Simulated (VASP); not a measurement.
TaF3:

```
Ta F
1.0
     3.90120    0.00000    0.00000
     0.00000    3.90120    0.00000
     0.00000    0.00000    3.90120
Ta F
1 3
Direct
  0.00000 0.00000 0.00000
  0.00000 0.00000 0.50000
  0.00000 0.50000 0.00000
  0.50000 0.00000 0.00000
```

| Property | Result |
| --- | --- |
| Program | VASP 6.6.1 |
| Task | relaxation of cell and atoms |
| Functional | optB86b-vdW |
| Potentials or basis | VASP PAW PBE potentials, release 64 (Ta_pv, F) |
| Cutoff | 600 eV |
| k mesh | 7 × 7 × 7 |
| Occupations | fermi-dirac, width 0.05 eV |
| Spin | no spin polarisation |

At the start: pressure 23.7 GPa; volume 14.84 Å³/atom.

Q: How do energy, volume and symmetry change on relaxing?

A: Over 4 steps the energy falls by 157.4 meV/atom and the volume is 17.29 Å³/atom (+16.5 %); space group Pm-3m (No. 221, to 0.05 Å).

The path:
```csv
step,energy change (eV),largest force (eV/Å),pressure (GPa),volume (Å³)
1,0.0000,0.0000,23.72,59.37
2,-0.1478,0.0000,-12.16,80.33
3,-0.6296,0.0000,-0.34,69.36
4,-0.6298,0.0000,0.00,69.15
```

Final structure:
```cif
data_structure
_symmetry_space_group_name_H-M 'P 1'
_symmetry_Int_Tables_number 1
_cell_length_a 4.1045
_cell_length_b 4.1045
_cell_length_c 4.1045
_cell_angle_alpha 90.000
_cell_angle_beta 90.000
_cell_angle_gamma 90.000
_cell_volume 69.15
loop_
_atom_site_label
_atom_site_type_symbol
_atom_site_fract_x
_atom_site_fract_y
_atom_site_fract_z
_atom_site_occupancy
Ta1 Ta 0.00000 0.00000 0.00000 1
F1 F 0.00000 0.00000 0.50000 1
F2 F 0.00000 0.50000 0.00000 1
F3 F 0.50000 0.00000 0.00000 1
```

Caveat: the volume moved by over 15 % at a fixed basis, so the end points are rough; the PAW data sets were made with another functional, which shifts forces and pressure a little; the volume moved by +16 % from the deposited cell, more than functionals usually miss.

Time and hardware: the optB86b-vdW cell relaxation behind this (4 atoms in its input) took 3.5 min of wall time on one MPI rank of Intel Xeon Platinum 8488C (Sapphire Rapids). Command: `mpirun -np 1 vasp_std > vasp.out`. The host was shared with other jobs.
